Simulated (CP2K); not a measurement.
Runs of CP2K 2026.2 on SiS2. It takes space group I-42d (No. 122, tetragonal). The conventional cell has a = 5.559 Å, b = 5.559 Å, c = 8.674 Å, α = 90.00°, β = 90.00°, γ = 90.00°. Around S (site symmetry 2) lie 2 Si at 2.14 Å. Si (site symmetry -4) is surrounded by 4 S at 2.14 Å. The cell comes from a database or a generator and needn't be the stable form of this composition.

```tsv
level	potentials or basis	smearing	EPS_DEFAULT	NGRIDS	points a segment of the path (NPOINTS)	bands added on the path	CUTOFF of the grids	gap on the mesh (eV)	pressure (GPa)	largest force (eV/Å)
PBEsol	POTENTIAL_UZH S GTH-PBE-q6, Si GTH-PBE-q4; TZVP-MOLOPT-PBE-GTH basis	fermi-dirac 0.01 eV	1.0E-9	5	6	4	450 Ry	3.19	(c)	0.34
r2SCAN	POTENTIAL_UZH S GTH-SCAN-q6, Si GTH-SCAN-q4; TZVP-MOLOPT-SCAN-GTH basis	fermi-dirac 0.05 eV	1.0E-10	5	6	4	675 Ry	3.70	-0.1	0.05
LDA	GTH_POTENTIALS S GTH-PADE-q6, Si GTH-PADE-q4; TZVP-MOLOPT-PBE-GTH basis	fermi-dirac 0.0259 eV	1.0E-10	4	10	4	450 Ry	3.17	(a)	0.05
TB-mBJ	POTENTIAL_UZH S GTH-PBE-q6, Si GTH-PBE-q4; TZVP-MOLOPT-PBE-GTH basis	fermi-dirac 0.01 eV	1.0E-9	5	6	2	675 Ry	(b)	-	-
```

Alike in all rows: task band structure; no spin polarisation; cell as given; k mesh 7 × 7 × 7.

Estimate the missing entries.

(a) -1.9; (b) 3.62; (c) 0.8.

Caveats: the basis of atomic orbitals isn't converged, which shifts pressures, moduli and gaps; the potentials were made for another functional, which shifts forces and pressure (some runs); the mesh misses the band edges, which the band path finds closer together (some runs); this is a model potential without an energy functional, so only levels have meaning (some runs).

Wall times with 6 atoms in the input: PBEsol band structure, 15 s; LDA band structure, 18 s; r2SCAN band structure, 44 s; TB-mBJ band structure, 51 s. They ran on 3 MPI ranks of Intel Xeon 6975P-C (Granite Rapids). Launch command: `OMP_NUM_THREADS=1 mpirun -n 3 cp2k.psmp -i sis2_bands.inp -o sis2_bands.out`. The times give a sense of scale, and aren't a controlled comparison. The hosts were shared, so the times are rough.
